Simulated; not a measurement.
Two structures of KI were relaxed with r2SCAN in a PAW code, without spin polarisation or spin-orbit coupling; one or both may be hypothetical.

- Fm-3m: the symmetry is Fm-3m (No. 225, cubic); a = 7.089 Å in the conventional setting, 44.53 Å³ an atom. K has 6 I at 3.54 Å; I has 6 K at 3.54 Å.
- Pm-3m: the symmetry is Pm-3m (No. 221, cubic); conventional cell a = 4.291 Å, 39.51 Å³ an atom. K is surrounded by 8 I at 3.72 Å; I is surrounded by 8 K at 3.72 Å.

The second lies 60 meV an atom above the first.

Task: Which of the two does pressure favour?

Result: The denser one, Pm-3m: its volume is smaller by 44.53 − 39.51 = 5.02 Å³ an atom (11.3 %), so its enthalpy H = E + PV rises more slowly.

Task: Estimate the pressure at which their enthalpies meet, taking both as rigid.

Result: P ≈ ΔE/ΔV = 60 meV/5.02 Å³ = 12.0 meV/Å³, and 1 meV/Å³ is 0.16022 GPa: P ≈ 1.9 GPa. It is an estimate: the open phase usually compresses more, which shrinks ΔV and raises the pressure, and barriers, vibrations and other phases are left out.

Task: What does the energy difference amount to in temperature?

Result: ΔE/k_B = 60/0.08617 = 696 K, or 2.3 times k_B T at 300 K (a scale, not a transition temperature); as a molar quantity, 5.8 kJ per mole of atoms.

Timing: 10 timed runs behind this (inputs of 2 atoms) took 0.89 to 20 s of wall time each (median 2.7 s), on 2 threads of AMD EPYC 7R13 (Zen 3) or AMD EPYC 9R45 (Zen 5). For example: r2SCAN single point (2 runs), 1.3 to 2.6 s each; r2SCAN relaxation (2 runs), 3.1 to 6.7 s each. This isn't a like-for-like benchmark. The hosts were shared, and the program was a development build.
